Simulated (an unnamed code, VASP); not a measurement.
**Two plane-wave programs on TiSe2**

```
Se Ti
1.0
     3.53600    0.00000    0.00000
    -1.76800    3.06227    0.00000
     0.00000    0.00000    6.00400
Se Ti
2 1
Direct
  0.67909 0.33728 0.74300
  0.33424 0.67210 0.25542
  0.99715 0.97833 0.00430
```

Change from the starting cell: atoms moved at random, drawn with an rms of 0.05 Å.

Alike in both runs: task single point; functional PBE; k mesh 9 × 9 × 5; occupations fermi-dirac, width 0.05 eV; no spin polarisation.

```csv
,VASP,unnamed code
version,VASP 6.6.1,unnamed code
potentials or method,"VASP PAW PBE potentials, release 64 (Se, Ti_sv)",unnamed-code PAW
plane-wave cutoff (eV),520,420
valence electrons in the cell,24,44
```

The unnamed code gave:

```
gap on the k mesh at the Fermi level (eV)       : none
pressure (GPa)                                  : 1.5
largest component of the traceless stress (GPa) : 0.92
rms of the force components (eV/Å)              : 0.210
```

Question: Which values does VASP return?

Answer: gap on the k mesh at the Fermi level (eV): none; pressure (GPa): 1.5; largest component of the traceless stress (GPa): 0.93; rms of the force components (eV/Å): 0.213.

Atom by atom the forces differ by 0.009 eV/Å (rms over components). A gap of «none» marks a metal or a gap that the smearing closes. With one functional, cell and mesh, what is left measures potentials, basis and numerics. The two sets of potentials don't hold the same shells in valence.

Run times:

- unnamed code: 23 s of wall time on 1 thread of an Intel Xeon at 2.3 GHz, started by `dft run input.yaml --threads 1 --pin off --max-ram 3584MiB --backend cpu --events-out ev --progress --plain --runs-dir out`.

Each run was timed once on a shared host, so it is rough. A run may also have computed things that aren't shown. The unnamed code was a development build. These times show the scale of the cost.
